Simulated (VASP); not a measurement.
# HfO2 (Fm-3m) in VASP: settings compared, part 4 of 4

VASP 6.6.1. Earlier steps stand in the parts before.

## (6) G0W0 quasiparticle levels, PBE

Input file POSCAR:

```
HfO2
1.0
    0.0000000000      2.5575000000      2.5575000000
    2.5575000000      0.0000000000      2.5575000000
    2.5575000000      2.5575000000      0.0000000000
Hf O
1 2
Direct
    0.0000000000      0.0000000000      0.0000000000
    0.7500000000      0.7500000000      0.7500000000
    0.2500000000      0.2500000000      0.2500000000
```

Input file INCAR.step1:

```
SYSTEM = HfO2
PREC = Accurate
ENCUT = 450
EDIFF = 1E-8
ISMEAR = 0
SIGMA = 0.01
LREAL = .False.
LASPH = .True.
NELM = 80
ALGO = Normal
LWAVE = .True.
LCHARG = .False.
GGA = PE
```

Input file INCAR.step2:

```
SYSTEM = HfO2
PREC = Accurate
ENCUT = 450
EDIFF = 1E-8
ISMEAR = 0
SIGMA = 0.01
LREAL = .False.
LASPH = .True.
NELM = 1
ALGO = Exact
LWAVE = .True.
LCHARG = .False.
GGA = PE
NBANDS = 92
LOPTICS = .True.
ISTART = 1
```

Input file INCAR.step3:

```
SYSTEM = HfO2
PREC = Accurate
ENCUT = 450
EDIFF = 1E-8
ISMEAR = 0
SIGMA = 0.01
LREAL = .False.
LASPH = .True.
ALGO = EVGW0
LWAVE = .False.
LCHARG = .False.
GGA = PE
NELMGW = 1
NBANDS = 92
ENCUTGW = 50
NOMEGA = 48
PRECFOCK = Fast
ISTART = 1
NBANDSGW = 20
```

Input file KPOINTS:

```
Automatic mesh
0
Gamma
  3 3 3
  0 0 0
```

Potentials or basis: VASP PAW PBE potentials, release 64 (Hf_sv_GW, O_GW).

Command:

```sh
cat potpaw_PBE.64/Hf_sv_GW/POTCAR potpaw_PBE.64/O_GW/POTCAR > POTCAR
cp INCAR.step1 INCAR
mpirun -np 1 vasp_std > vasp.out
cp INCAR.step2 INCAR
mpirun -np 1 vasp_std > vasp.out
cp INCAR.step3 INCAR
mpirun -np 1 vasp_std > vasp.out
```

OUTCAR:

```text
SYSTEM = HfO2
   PREC = Accurate
   ENCUT = 450
   EDIFF = 1E-8
   ISMEAR = 0
   LREAL = .False.
   LASPH = .True.
   GGA = PE
   NELMGW = 1
   ENCUTGW = 50
   PRECFOCK = Fast
   ISTART = 1

 Found      4 irreducible k-points:

 Following reciprocal coordinates:
            Coordinates               Weight
  0.000000  0.000000  0.000000      1.000000
  0.333333  0.000000  0.000000      8.000000
  0.333333  0.333333  0.000000      6.000000
 -0.333333  0.333333  0.000000     12.000000
   k-points           NKPTS =      4   k-points in BZ     NKDIM =     27   number of bands    NBANDS=     92
   number of dos      NEDOS =    301   number of ions     NIONS =      3
   total plane-waves  NPLWV =  21952
   dimension x,y,z NGX =    28 NGY =   28 NGZ =   28
   dimension x,y,z NGXF=    56 NGYF=   56 NGZF=   56
   ions per type =               1   2
   NGX,Y,Z   is equivalent  to a cutoff of  12.87, 12.87, 12.87 a.u.
   NGXF,Y,Z  is equivalent  to a cutoff of  25.74, 25.74, 25.74 a.u.
 SYSTEM =  HfO2
   PREC   = accura    normal or accurate (medium, high low for compatibility)
   ISTART =      1    job   : 0-new  1-cont  2-samecut
   ICHARG =      0    charge: 1-file 2-atom 10-const
   ISPIN  =      1    spin polarized calculation?
   LNONCOLLINEAR =      F non collinear calculations
   LSORBIT =      F    spin-orbit coupling
   LASPH  =      T    aspherical Exc in radial PAW
   ENCUT  =  450.0 eV  33.07 Ry    5.75 a.u.   6.26  6.26  6.26*2*pi/ulx,y,z
   NELM   =     60;   NELMIN=  2; NELMDL=  0     # of ELM steps
   EDIFF  = 0.1E-07   stopping-criterion for ELM
   LREAL  =      F    real-space projection
   EDIFFG = 0.1E-06   stopping-criterion for IOM
   NSW    =      0    number of steps for IOM
   IBRION =     -1    ionic relax: 0-MD 1-quasi-New 2-CG
   NFREE  =      0    steps in history (QN), initial steepest desc. (CG)
   ISIF   =      0    stress and relaxation
   ISYM   =      3    0-nonsym 1-usesym 2-fastsym
   POTIM  = 0.5000    time-step for ionic-motion
   TEBEG  =    0.0;   TEEND  =   0.0 temperature during run
   PSTRESS=    0.0 pullay stress
   NELECT =      24.0000    total number of electrons
   NUPDOWN=      -1.0000    fix difference up-down
   EMIN   =  10.00;   EMAX   =-10.00  energy-range for DOS
   EFERMI =   0.00;   METHOD = LEGACY
   ISMEAR =     0;   SIGMA  =   0.01  broadening in eV -4-tet -1-fermi 0-gaus
   EFERMI_NEDOS =   21; number of points for ismear=-14 and -15
   IALGO  =     38    algorithm
   IMIX   =      4    mixing-type and parameters
     AMIX     =   0.40;   BMIX     =  1.00
     AMIX_MAG =   1.60;   BMIX_MAG =  1.00
  volume/ion in A,a.u.               =      11.15        75.26
  Fermi-wavevector in a.u.,A,eV,Ry     =   1.465502  2.769396 29.221160  2.147695
  Thomas-Fermi vector in A             =   2.581351
   LORBIT       =      0    0 simple, 1 ext, 2 COOP (PROOUT), +10 PAW based schemes
   GGA     = PE    functional components
   LHFCALC =     T    Hartree Fock is set to
   PRECFOCK=fast      Normal, Fast or Accurate (Low or Medium for compatibility)
   ENCUT4O =  -1.0   cutoff for four orbital integrals eV
   NKREDX  =     1    reduce k-point grid by
   NKREDY  =     1    reduce k-point grid by
   NKREDZ  =     1    reduce k-point grid by
   AEXX    =    1.0000 exact exchange contribution
   HFSCREEN=    0.0000 screening length (either q_TF or 0.3 A-1)
   HFSCREENC=   0.0000 screening length for correlation (either q_TF or 0.3 A-1)
   ENCUTFOCK=  -1.0 apply spherical cutoff to Coloumb kernel
   IVDW    =     0    specifies the selected vdW correction
   LEPSILON=     F    determine dielectric tensor
   LRPA    =     F    only Hartree local field effects (RPA)
   LRPAFORCE           =     F    calculate RPA forces
   ENCUTGW             =  50.0    cutoff for response function in eV
   ENCUTGWSOFT         =  40.0    soft cutoff for Coulomb kernel in GW response function in eV
   ENCUTLF             =  -1.0    cutoff for local field effects
   NELMGW              =     1    number of iterations in solving QP/BSE equation
   NELMHF              =     1    number of iterations in the inner HF iteration
   NKREDLFX            =     1    NKREDLFY  =   1   NKREDLFZ  =   1
 non-spin polarized calculation
 Gauss-broadening in eV      SIGMA  =   0.01
  energy-cutoff  :      450.00
  volume of cell :       33.46
 maximum number of plane-waves:       745
 NGX is ok and might be reduce to    28
  NGX = 14; NGY = 14; NGZ = 14
   NGX = 13   NGY = 13   NGZ = 13
 maximum number of plane-waves:        28
 NGX is ok and might be reduce to    10

 QP shifts <psi_nk| G(iteration)W_0 |psi_nk>: iteration 1
 for sc-GW calculations column KS-energies equals QP-energies in previous step
 and V_xc(KS)=  KS-energies - (<T + V_ion + V_H > + <T+V_H+V_ion>^1  + <V_x>^1)

 k-point   1 :       0.0000    0.0000    0.0000
  band No.  KS-energies  QP-energies   sigma(KS)   V_xc(KS)     V^pw_x(r,r')   Z            occupation Imag(sigma)

      1     -54.6395     -57.2546     -24.6937     -20.6351     -35.0507       0.6443       2.0000       1.6812
      2     -23.0906     -25.2177     -22.0587     -19.3260     -28.0334       0.7784       2.0000       0.6698
      3     -23.0906     -25.2177     -22.0587     -19.3260     -28.0334       0.7784       2.0000       0.6698
      4     -23.0906     -25.2177     -22.0587     -19.3260     -28.0334       0.7784       2.0000       0.6698
      5     -11.9119     -14.1879     -21.6296     -18.5124     -30.3041       0.7301       2.0000       1.4288
      6      -8.9758     -11.5159     -24.0279     -20.6684     -31.9916       0.7561       2.0000       1.1314
[... 12 lines left out ...]
     19      20.6093      21.1964      -9.3533     -10.0620      -4.1801       0.8284       0.0000      -0.4649
     20      20.6093      21.1964      -9.3533     -10.0620      -4.1801       0.8284       0.0000      -0.4649

 k-point   2 :       0.3333    0.0000    0.0000
  band No.  KS-energies  QP-energies   sigma(KS)   V_xc(KS)     V^pw_x(r,r')   Z            occupation Imag(sigma)

      1     -54.6308     -57.2699     -24.7040     -20.6428     -35.0499       0.6498       2.0000       1.6686
      2     -23.3841     -25.4785     -21.8511     -19.1125     -28.1319       0.7648       2.0000       0.8459
      3     -23.1246     -25.2629     -22.0490     -19.3010     -28.0476       0.7781       2.0000       0.6955
      4     -23.1246     -25.2629     -22.0490     -19.3010     -28.0476       0.7781       2.0000       0.6955
      5     -10.9509     -13.2839     -22.3481     -19.1838     -30.6984       0.7373       2.0000       1.3143
      6      -9.6535     -12.1139     -23.4215     -20.1610     -31.4556       0.7546       2.0000       1.1747
[... 12 lines left out ...]
     19      18.5543      19.1400     -11.7031     -12.4225      -6.6291       0.8140       0.0000      -0.4295
     20      23.7307      24.6381     -10.2395     -11.3426      -4.6874       0.8225       0.0000      -0.6256

 k-point   3 :       0.3333    0.3333    0.0000
  band No.  KS-energies  QP-energies   sigma(KS)   V_xc(KS)     V^pw_x(r,r')   Z            occupation Imag(sigma)

      1     -54.6276     -57.2837     -24.7073     -20.6437     -35.0498       0.6536       2.0000       1.6637
      2     -23.4020     -25.4669     -21.8246     -19.1132     -28.1467       0.7616       2.0000       0.8444
      3     -23.1731     -25.3065     -22.0257     -19.2606     -28.0615       0.7715       2.0000       0.7347
      4     -23.1731     -25.3065     -22.0257     -19.2606     -28.0615       0.7715       2.0000       0.7347
      5     -10.4577     -12.8212     -22.7835     -19.5972     -30.8556       0.7417       2.0000       1.2186
      6      -9.9669     -12.3941     -23.1591     -19.9139     -31.3761       0.7480       2.0000       1.2261
[... 12 lines left out ...]
     19      20.3768      21.0351     -11.7033     -12.5091      -6.2979       0.8169       0.0000      -0.6030
     20      23.1037      24.0847     -10.9772     -12.1784      -5.3098       0.8167       0.0000      -0.6791

 k-point   4 :      -0.3333    0.3333    0.0000
  band No.  KS-energies  QP-energies   sigma(KS)   V_xc(KS)     V^pw_x(r,r')   Z            occupation Imag(sigma)

      1     -54.6248     -57.3161     -24.7109     -20.6463     -35.0495       0.6621       2.0000       1.6596
      2     -23.3633     -25.4609     -21.8700     -19.1370     -28.1342       0.7675       2.0000       0.8304
      3     -23.3377     -25.4626     -21.8992     -19.1442     -28.1159       0.7713       2.0000       0.8266
      4     -23.1653     -25.3055     -22.0315     -19.2689     -28.0602       0.7747       2.0000       0.7271
      5     -10.2333     -12.6160     -22.9810     -19.7736     -31.1369       0.7428       2.0000       1.2214
      6      -9.9690     -12.3841     -23.2267     -20.0050     -31.2561       0.7496       2.0000       1.1761
[... 12 lines left out ...]
     19      19.9029      20.6158     -12.9111     -13.7918      -7.6065       0.8094       0.0000      -0.5163
     20      21.6106      22.5997     -11.4135     -12.6287      -5.9351       0.8139       0.0000      -0.5690
```

It took 18 s on 1 thread of Intel Xeon 6975P-C (Granite Rapids), shared host; peak memory 0.21 GiB.

The run converged, but some of its settings lie outside the range that counts as converged, so its numbers aren't taken as properties of the crystal.

What came out:

| Quantity | Value |
| --- | --- |
| Band gap on the k mesh, mean-field level | 4.40 eV, direct |
| Quasiparticle gap | 5.94 eV |
| Least direct quasiparticle gap | 5.97 eV |

Caveat: the k mesh is coarse (spacing up to 0.71 Å⁻¹), so the values aren't converged; bands, screening cutoff and mesh are small and nothing is extrapolated, so the quasiparticle values aren't converged; spin-orbit coupling is left out, which moves the levels of the heavy elements; an odd mesh through Γ misses points on the zone boundary, where band edges often lie.
